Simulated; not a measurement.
# K3BrO: a listed cell, distorted in several ways

Aim: see how energy, forces, stress and gap of K3BrO answer to moves of single atoms, random distortions, swapped elements. Nothing is relaxed unless a step says so.

Program: an electronic-structure code. Level of theory: DFT PBE, scalar-relativistic, plane waves, PAW. These are calculated values, not measurements.

### 1 Starting point

The structure is cubic, space group Pm-3m (No. 221). The conventional cell has a = 5.190 Å, b = 5.190 Å, c = 5.190 Å, α = 90.00°, β = 90.00°, γ = 90.00°. Around K (site symmetry 4/mmm) lie 2 O at 2.60 Å and 8 K at 3.67 Å and 4 Br at 3.67 Å. Br (site symmetry m-3m) is surrounded by 12 K at 3.67 Å. O (site symmetry m-3m) has 6 K at 2.60 Å as nearest neighbours.

Coordinates:

```
K Br O
1.0
     5.19026    0.00000    0.00000
     0.00000    5.19026    0.00000
     0.00000    0.00000    5.19026
K Br O
3 1 1
Direct
  0.00000 0.00000 0.50000
  0.00000 0.50000 0.00000
  0.50000 0.00000 0.00000
  0.50000 0.50000 0.50000
  0.00000 0.00000 0.00000
```

The structure comes from the Materials Project (structure only).

### 2 One element swapped, cell strained: Br → Cl, first probe

What differs from the listed cell: Cl takes all sites of Br, and lengths are scaled by 0.986 as a first guess of the size; strain xx, yy, zz, yz, xz, xy = +1.9, +1.9, +1.9, +0.0, +0.0, +0.0 %.

input.yaml

```yaml
crystal:
  lattice:
    - [5.21856603, 0.0, 0.0]
    - [0.0, 5.21856603, 0.0]
    - [0.0, 0.0, 5.21856603]
  atoms:
    - { symbol: K, position: [0.0, 0.0, 0.5] }
    - { symbol: K, position: [0.0, 0.5, 0.0] }
    - { symbol: K, position: [0.5, 0.0, 0.0] }
    - { symbol: Cl, position: [0.5, 0.5, 0.5] }
    - { symbol: O, position: [0.0, 0.0, 0.0] }
basis:
  ecutwfc: 420
kpoints:
  mp_grid: { grid: [4, 4, 4] }
hamiltonian:
  xc: pbe
scf:
  occupations: { method: gaussian, width: 0.1 }
output:
  forces: true
  stress: true
  eigenvalues: true
```

The log of the run, shortened:

```text
[...]
SCF converged after 7 iterations
Free energy (F): -6264.718578 eV
[...]
E sigma→0 (E₀):  -6264.718578 eV
Fermi energy:    4.699839 eV
[...]
--- Forces (eV/Å), atoms counted from 1 ---
  atom   1  K      0.00000000    -0.00000000     0.00000000
  atom   2  K      0.00000000    -0.00000000     0.00000000
  atom   3  K     -0.00000000    -0.00000000     0.00000000
  atom   4  Cl     0.00000000    -0.00000000    -0.00000000
  atom   5  O      0.00000000    -0.00000000    -0.00000000
[...]
--- Stress (GPa, compression-positive) ---
        0.000410       0.000000       0.000000
        0.000000       0.000410      -0.000000
        0.000000      -0.000000       0.000410
  P = ⅓ Tr σ = 0.0004 GPa (0.004 kbar)
--- Band table (eV; the first three rows and the last of 10) ---
  k-point 0: bands = ["-25.9691", "-25.8791", "-25.8791", "-11.1881", "-10.4305", "-9.7015", "-9.7015", "-9.7015", "-9.5178", "-9.5178", "-9.5178", "-9.1301", "-9.1301", "-9.1301", "0.5149", "0.5149", "0.5149", "4.2020", "4.2020", "4.2020", "5.1866", "7.2714", "7.2714", "8.7106", "8.7106"]
[...]
```

It took 2.3 s on 1 thread of an Arm CPU, shared host; peak memory 0.34 GiB.

### 3 One element swapped, cell strained: Br → Cl

input.yaml, as its differences from that of step 2:

```diff
@@ -14,3 +14,3 @@
 kpoints:
-  mp_grid: { grid: [4, 4, 4] }
+  mp_grid: { grid: [6, 6, 6] }
 hamiltonian:
@@ -18,3 +18,3 @@
 scf:
-  occupations: { method: gaussian, width: 0.1 }
+  occupations: { method: gaussian, width: 0.02 }
 output:
```

The log of the run, shortened:

```text
Warning: RAYON_NUM_THREADS=1 ignored (pool sized by the plan → 1); use --threads N
[...]
Pseudopotentials: kind: paw
Pseudopotential: K, paw, valence charge 9, recommended cutoff 420 eV (normal), K.paw
Pseudopotential: Cl, paw, valence charge 7, recommended cutoff 420 eV (normal), Cl.paw
Pseudopotential: O, paw, valence charge 6, recommended cutoff 420 eV (normal), O.paw
Functional definition: PBE
[...]
Crystal: 5 atoms, lattice volume = 142.119 Å³
Basis set: ecut = 420 eV, 2801 PW (Γ), exchange–correlation on 72×72×72 points (8 copies of the dense FFT grid, shifted against one another)
Bands: 25, of which v1, the nominal top of the filled ones, is band 20 counted from 1 (19 counted from 0)
Symmetry: 48 space group operations
Space group: Pm-3m (ITA 221), of the structure as read, at distance tolerance 5.2e-5 Å
k-points: 20 of 216
[...]
SCF iter   1: F=—  HF=-6264.722887 eV  |F-HF|=—  |Δ(HF+E_count)|=         —  Δρ=1.54e-3  dr2=8.84e-3  ethr=1.77e-3  ⟨swp⟩=8.8  Hψ=2582  notcnv=0
[...]
SCF iter   8: F=-6264.719421 eV  HF=-6264.719421 eV  |F-HF|=8.31e-10  |Δ(HF+E_count)|=   9.43e-8  Δρ=2.18e-6  dr2=1.06e-8  ethr=2.50e-10  ⟨swp⟩=5.0  Hψ=1796  notcnv=0
[...]
SCF converged after 8 iterations
Free energy (F): -6264.719421 eV
[...]
E sigma→0 (E₀):  -6264.719421 eV
Fermi energy:    4.692999 eV
[...]
--- Forces (eV/Å), atoms counted from 1 ---
  atom   1  K      0.00000000     0.00000000     0.00000000
  atom   2  K      0.00000000     0.00000000    -0.00000000
  atom   3  K      0.00000000    -0.00000000    -0.00000000
  atom   4  Cl     0.00000000    -0.00000000    -0.00000000
  atom   5  O     -0.00000000     0.00000000    -0.00000000
[...]
--- Stress (GPa, compression-positive) ---
       -0.000198       0.000000       0.000000
        0.000000      -0.000198       0.000000
        0.000000       0.000000      -0.000198
  P = ⅓ Tr σ = -0.0002 GPa (-0.002 kbar)
--- Band table (eV; the first three rows and the last of 20) ---
[... band rows left out ...]
[...]
```

Run time: 4.2 s. Hardware: 1 thread of an Arm CPU, shared host; peak memory 0.36 GiB.

### 4 A random distortion, cell strained

Against the listed cell: strain xx, yy, zz, yz, xz, xy = +1.3, -2.3, -4.1, +0.2, +2.8, -0.6 %; atoms moved by 0.25 Å root mean square, at most 0.31 Å.

input.yaml

```yaml
crystal:
  lattice:
    - [5.2577374421, -0.0293249917, 0.1461059319]
    - [-0.0293249917, 5.0721336011, 0.0117818993]
    - [0.1461059319, 0.0117818993, 4.9762694249]
  atoms:
    - { symbol: K, position: [-0.0069225766, -0.0092750581, 0.4752710075] }
    - { symbol: K, position: [0.0170453757, 0.5387803009, 0.022846622] }
    - { symbol: K, position: [0.5261027184, 0.0170087687, 0.0384932249] }
    - { symbol: Br, position: [0.516494344, 0.4538019647, 0.4924204241] }
    - { symbol: O, position: [-0.0527198615, -0.0003179029, -0.0290312785] }
basis:
  ecutwfc: 420
kpoints:
  mp_grid: { grid: [6, 6, 6] }
hamiltonian:
  xc: pbe
scf:
  occupations: { method: gaussian, width: 0.02 }
output:
  forces: true
  stress: true
  eigenvalues: true
```

The log of the run, shortened:

```text
Warning: RAYON_NUM_THREADS=1 ignored (pool sized by the plan → 1); use --threads N
[...]
[... 2 set-up lines as earlier in the session ...]
Pseudopotential: Br, paw, valence charge 7, recommended cutoff 420 eV (normal), Br.paw
[... 2 set-up lines as earlier in the session ...]
[...]
Crystal: 5 atoms, lattice volume = 132.594 Å³
Basis set: ecut = 420 eV, 2591 PW (Γ), exchange–correlation on 72×72×72 points (8 copies of the dense FFT grid, shifted against one another)
Bands: 25, of which v1, the nominal top of the filled ones, is band 20 counted from 1 (19 counted from 0)
Symmetry: 1 space group operations
Space group: P1 (ITA 1), of the structure as read, at distance tolerance 5.1e-5 Å
k-points: 112 of 216 (time reversal used)
[...]
SCF iter   1: F=—  HF=-7967.581941 eV  |F-HF|=—  |Δ(HF+E_count)|=         —  Δρ=1.35e-3  dr2=5.23e-3  ethr=1.77e-3  ⟨swp⟩=7.5  Hψ=15138  notcnv=0
[...]
SCF iter   7: F=-7967.578843 eV  HF=-7967.578843 eV  |F-HF|=1.10e-8  |Δ(HF+E_count)|=   4.48e-7  Δρ=3.61e-6  dr2=2.14e-8  ethr=2.50e-10  ⟨swp⟩=6.8  Hψ=12216  notcnv=0
[...]
SCF converged after 7 iterations
Free energy (F): -7967.578843 eV
[...]
E sigma→0 (E₀):  -7967.578843 eV
Fermi energy:    5.711732 eV
[...]
--- Forces (eV/Å), atoms counted from 1 ---
  atom   1  K      0.14909906     0.17287666     0.32941452
  atom   2  K      0.13807981    -0.95245487    -0.22370733
  atom   3  K     -1.45248016     0.00079334    -0.21869057
  atom   4  Br    -0.15865615     0.35763260     0.10544453
  atom   5  O      1.32393766     0.42109072     0.00757100
[...]
--- Stress (GPa, compression-positive) ---
        4.569552      -0.468586      -0.770697
       -0.468586       3.094397       0.301833
       -0.770698       0.301833       3.873468
  P = ⅓ Tr σ = 3.8458 GPa (38.458 kbar)
--- Band table (eV; the first three rows and the last of 112) ---
[... band rows left out ...]
[...]
```

Run time: 31 s. Hardware: 1 thread of an Arm CPU, shared host; peak memory 0.52 GiB.

### 5 Random moves and strain, cell strained

Against the listed cell: strain xx, yy, zz, yz, xz, xy = -2.9, -3.9, -3.3, -0.3, +0.2, -0.1 %; atoms moved by 0.15 Å root mean square, at most 0.18 Å.

input.yaml

```yaml
crystal:
  lattice:
    - [5.0381892745, -0.0053978746, 0.007785396]
    - [-0.0053978746, 4.990386943, -0.0166088448]
    - [0.007785396, -0.0166088448, 5.0204385716]
  atoms:
    - { symbol: K, position: [-0.0186541571, -0.0055642642, 0.4990751916] }
    - { symbol: K, position: [0.0283954727, 0.5054467364, 0.015218879] }
    - { symbol: K, position: [0.4888040377, -0.0195808922, -0.0239274919] }
    - { symbol: Br, position: [0.5205480877, 0.4976089848, 0.4921545417] }
    - { symbol: O, position: [-0.0190915144, 0.0220894351, 0.0174788797] }
basis:
  ecutwfc: 420
kpoints:
  mp_grid: { grid: [6, 6, 6] }
hamiltonian:
  xc: pbe
scf:
  occupations: { method: gaussian, width: 0.02 }
output:
  forces: true
  stress: true
  eigenvalues: true
```

The log of the run, shortened:

```text
Warning: RAYON_NUM_THREADS=1 ignored (pool sized by the plan → 1); use --threads N
[...]
[... 5 set-up lines as earlier in the session ...]
[...]
Crystal: 5 atoms, lattice volume = 126.225 Å³
Basis set: ecut = 420 eV, 2505 PW (Γ), exchange–correlation on 72×72×72 points (8 copies of the dense FFT grid, shifted against one another)
Bands: 25, of which v1, the nominal top of the filled ones, is band 20 counted from 1 (19 counted from 0)
[... 1 set-up line as earlier in the session ...]
Space group: P1 (ITA 1), of the structure as read, at distance tolerance 5.0e-5 Å
k-points: 112 of 216 (time reversal used)
[...]
SCF iter   1: F=—  HF=-7967.870967 eV  |F-HF|=—  |Δ(HF+E_count)|=         —  Δρ=1.28e-3  dr2=3.98e-3  ethr=1.77e-3  ⟨swp⟩=7.8  Hψ=14981  notcnv=0
[...]
SCF iter   7: F=-7967.868566 eV  HF=-7967.868566 eV  |F-HF|=1.62e-8  |Δ(HF+E_count)|=   1.93e-7  Δρ=7.17e-6  dr2=9.47e-8  ethr=2.50e-10  ⟨swp⟩=6.9  Hψ=12379  notcnv=0
[...]
SCF converged after 7 iterations
Free energy (F): -7967.868566 eV
[...]
E sigma→0 (E₀):  -7967.868566 eV
Fermi energy:    6.240520 eV
[...]
--- Forces (eV/Å), atoms counted from 1 ---
  atom   1  K      0.02301732     0.04797451     0.30150184
  atom   2  K     -0.07497827     0.13549449    -0.05035995
  atom   3  K      0.07311111     0.10656499     0.05332499
  atom   4  Br    -0.16769781     0.01930636     0.06121910
  atom   5  O      0.14657685    -0.30938075    -0.36570302
[...]
--- Stress (GPa, compression-positive) ---
        3.465440       0.150234      -0.084396
        0.150234       4.372738       0.073306
       -0.084396       0.073306       4.201642
  P = ⅓ Tr σ = 4.0133 GPa (40.133 kbar)
--- Band table (eV; the first three rows and the last of 112) ---
[... band rows left out ...]
[...]
```

Run time: 29 s. Hardware: 1 thread of an Arm CPU, shared host; peak memory 0.5 GiB.

Sizes of the forces (eV/Å): K1 0.31, K2 0.16, K3 0.14, Br4 0.18, O5 0.50.

### 6 A single atom displaced

What differs from the listed cell: atom 1 (K) moved by 0.09 Å.

input.yaml

```yaml
crystal:
  lattice:
    - [5.19026401, 0.0, 0.0]
    - [0.0, 5.19026401, 0.0]
    - [0.0, 0.0, 5.19026401]
  atoms:
    - { symbol: K, position: [0.0025123963, -0.0170723493, 0.5017108956] }
    - { symbol: K, position: [0.0, 0.5, 0.0] }
    - { symbol: K, position: [0.5, 0.0, 0.0] }
    - { symbol: Br, position: [0.5, 0.5, 0.5] }
    - { symbol: O, position: [0.0, 0.0, 0.0] }
basis:
  ecutwfc: 420
kpoints:
  mp_grid: { grid: [6, 6, 6] }
hamiltonian:
  xc: pbe
scf:
  occupations: { method: gaussian, width: 0.02 }
output:
  forces: true
  stress: true
  eigenvalues: true
```

The log of the run, shortened:

```text
Warning: RAYON_NUM_THREADS=1 ignored (pool sized by the plan → 1); use --threads N
[...]
[... 5 set-up lines as earlier in the session ...]
[...]
Crystal: 5 atoms, lattice volume = 139.820 Å³
Basis set: ecut = 420 eV, 2777 PW (Γ), exchange–correlation on 72×72×72 points (8 copies of the dense FFT grid, shifted against one another)
Bands: 25, of which v1, the nominal top of the filled ones, is band 20 counted from 1 (19 counted from 0)
[... 1 set-up line as earlier in the session ...]
Space group: P1 (ITA 1), of the structure as read, at distance tolerance 5.2e-5 Å
k-points: 112 of 216 (time reversal used)
[...]
SCF iter   1: F=—  HF=-7968.140196 eV  |F-HF|=—  |Δ(HF+E_count)|=         —  Δρ=5.72e-4  dr2=3.93e-4  ethr=1.77e-3  ⟨swp⟩=8.0  Hψ=14628  notcnv=0
[...]
SCF iter   6: F=-7968.138380 eV  HF=-7968.138380 eV  |F-HF|=7.03e-8  |Δ(HF+E_count)|=   6.81e-7  Δρ=5.75e-6  dr2=4.83e-8  ethr=2.50e-10  ⟨swp⟩=3.3  Hψ=11482  notcnv=0
[...]
SCF converged after 6 iterations
Free energy (F): -7968.138380 eV
[...]
E sigma→0 (E₀):  -7968.138380 eV
Fermi energy:    5.255456 eV
[...]
--- Forces (eV/Å), atoms counted from 1 ---
  atom   1  K     -0.00899340     0.06008322    -0.03606536
  atom   2  K     -0.00338091    -0.07335994     0.00739683
  atom   3  K      0.01079230     0.02282909     0.00733688
  atom   4  Br     0.00055740    -0.00269084     0.00243633
  atom   5  O      0.00102146    -0.00683632     0.01889333
[...]
--- Stress (GPa, compression-positive) ---
        1.037773      -0.001924      -0.000107
       -0.001924       1.035634       0.000708
       -0.000107       0.000708       1.008920
  P = ⅓ Tr σ = 1.0274 GPa (10.274 kbar)
--- Band table (eV; the first three rows and the last of 112) ---
[... band rows left out ...]
[...]
```

Wall time 31 s (1 thread of an Arm CPU, shared host); peak memory 0.53 GiB.

### 7 All points side by side

```
step                                         case  energy (meV/atom)  pressure (GPa)  largest force (eV/Å)  gap on the mesh (eV)
                         listed cell, run earlier                  0             1.0                  0.00                  0.95
   3  one element swapped, cell strained: Br → Cl                n/a             0.0                  0.00                  0.99
   4           a random distortion, cell strained             +112.5             3.8                  1.47                  1.13
   5       random moves and strain, cell strained              +54.5             4.0                  0.50                  1.12
   6                      a single atom displaced               +0.6             1.0                  0.07                  0.95
```

Energies are counted from the listed cell, with the smearing taken to zero. Other atoms or functionals have another zero of energy (n/a). 

**Reading.** The listed cell carries 1.0 GPa and forces up to 0.00 eV/Å at this level, so it is not this functional's equilibrium. The lowest comparable point ties with the listed cell within 3 meV/atom. The costliest is step 4, at 112 meV/atom. Among the distorted cells of the listed formula and level the largest force, 1.47 eV/Å, acts on K3 in step 4. Among the distorted cells of the listed formula and level the gap runs from 0.95 eV to 1.13 eV.

The gaps are Kohn-Sham values of a semilocal functional, not quasiparticle or optical gaps. Such gaps usually fall short of the measured ones.
